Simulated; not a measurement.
(111) slab cut from the bulk of Sn2Ir, 15 Å of vacuum:

```xyz
9
Lattice="4.5510 0.0000 0.0000 -2.2755 3.9413 0.0000 0.0000 0.0000 25.2186" Properties=species:S:1:pos:R:3 pbc="T T T"
Sn    2.2755    1.3138    7.5000
Sn    0.0000    0.0000    9.3579
Ir    2.2755    1.3138   10.2869
Sn    0.0000    2.6275   11.2159
Sn    2.2755    1.3138   13.0738
Ir    0.0000    2.6275   14.0028
Sn    0.0000    0.0000   14.9317
Sn    0.0000    2.6275   16.7897
Ir    0.0000    0.0000   17.7186
```

Method: DFT PBE, scalar-relativistic, plane waves, PAW. Plane waves to 420 eV, a k mesh through Γ of 9×9×1 on the computed 9-atom cell and Gaussian smearing (0.10 eV); no spin polarisation. A dipole correction removes the field between periodic images along c.

This base run converges in 8 iterations with a largest force of 2.092 eV/Å and a work function of 4.58 eV on the top face.

Settings are then changed, some of them on purpose to poor values; changes count from the base run, and γ keeps the base's bulk energy.

Q: What does each change do? occupations gaussian 1.5 eV; no dipole correction, vacuum of 5 Å; isolated along c; field of 0.6 V/Å along c; the slab 2 repeats of the bulk cell thicker; at most 5 SCF iterations; no preconditioner, β = 0.7.

A: 
```json
{"change": "occupations gaussian 1.5 eV", "outcome": "converged", "SCF iterations": "8", "ΔE at zero smearing (meV/atom)": "+18.0", "Δγ (J/m²)": "+0.072", "Δφ top (eV)": "+0.10", "largest force (eV/Å)": "1.580"}
{"change": "no dipole correction, vacuum of 5 Å", "outcome": "converged", "SCF iterations": "8", "ΔE at zero smearing (meV/atom)": "-2.3", "Δγ (J/m²)": "-0.009", "Δφ top (eV)": "", "largest force (eV/Å)": "2.091"}
{"change": "isolated along c", "outcome": "converged", "SCF iterations": "8", "ΔE at zero smearing (meV/atom)": "0.0", "Δγ (J/m²)": "0.000", "Δφ top (eV)": "0.00", "largest force (eV/Å)": "2.092"}
{"change": "field of 0.6 V/Å along c", "outcome": "converged", "SCF iterations": "11", "ΔE at zero smearing (meV/atom)": "-24.0", "Δγ (J/m²)": "", "Δφ top (eV)": "", "largest force (eV/Å)": "2.047"}
{"change": "the slab 2 repeats of the bulk cell thicker", "outcome": "converged", "SCF iterations": "8", "ΔE at zero smearing (meV/atom)": "-152.7", "Δγ (J/m²)": "-0.016", "Δφ top (eV)": "-0.01", "largest force (eV/Å)": "2.072"}
{"change": "at most 5 SCF iterations", "outcome": "not converged", "SCF iterations": "5", "ΔE at zero smearing (meV/atom)": "", "Δγ (J/m²)": "", "Δφ top (eV)": "", "largest force (eV/Å)": ""}
{"change": "no preconditioner, β = 0.7", "outcome": "converged", "SCF iterations": "15", "ΔE at zero smearing (meV/atom)": "0.0", "Δγ (J/m²)": "0.000", "Δφ top (eV)": "0.00", "largest force (eV/Å)": "2.092"}
```

Settings at which electrons spill into the vacuum are left out.

Spin-orbit coupling is left out, which matters for the bands of heavy elements.

Run times: 9 timed runs behind this (inputs of 3 to 15 atoms; 1 unconverged or failed) lasted 7.3 to 56 s of wall time each (median 20 s), on 4 threads of Arm Neoverse V1. Among them: PBE cell relaxation (3 atoms), 11 s; PBE single point (7 runs, 9 to 15 atoms), 7.3 to 56 s each. Launch command: `dft run input.yaml --threads 4 --pin off --max-ram 10240MiB --backend cpu --events-out ev --progress --plain --runs-dir out`. This isn't a like-for-like benchmark. The hosts were shared with other jobs. The program was a development build.
